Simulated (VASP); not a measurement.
The system is MgF2.

```xyz
12
Lattice="4.9369 0.0000 0.0000 0.0000 4.9369 0.0000 0.0000 0.0000 4.9369" Properties=species:S:1:pos:R:3 pbc="T T T"
Mg    0.0000    2.4684    2.4684
Mg    2.4684    2.4684    0.0000
Mg    2.4684    0.0000    2.4684
Mg    0.0000    4.9369    0.0000
F     1.6805    0.7879    4.1489
F     0.7879    4.1489    1.6805
F     4.1489    1.6805    0.7879
F     3.2564    3.2564    3.2564
F     1.6805    1.6805    1.6805
F     0.7879    3.2564    4.1489
F     4.1489    0.7879    3.2564
F     3.2564    4.1489    0.7879
```

The cell comes from a database or a generator and needn't be the stable form of this composition.

Base run:

* Program: VASP 6.6.1
* Functional: r2SCAN
* Potentials or basis: VASP PAW PBE potentials, release 64 (Mg, F)
* Cutoff: 520 eV
* k mesh: 4 × 4 × 4
* Occupations: gaussian, width 0.02 eV
* Spin: no spin polarisation

Its results: band gap on the k mesh 7.98 eV, direct.

Problem. The run is repeated on the same cell with these changes: functional from r2SCAN to TB-mBJ. What comes out?

Solution. Band gap on the k mesh 10.56 eV, direct.

Wall time of the runs with 12 atoms in the input: TB-mBJ band structure, 5.9 min; r2SCAN band structure, 9.8 min. They ran on one MPI rank of AMD EPYC 9R45 (Zen 5). Launch command: `mpirun -np 1 vasp_std > vasp.out`. Each time covers all that its run computed. The hosts were shared, so the times are rough.
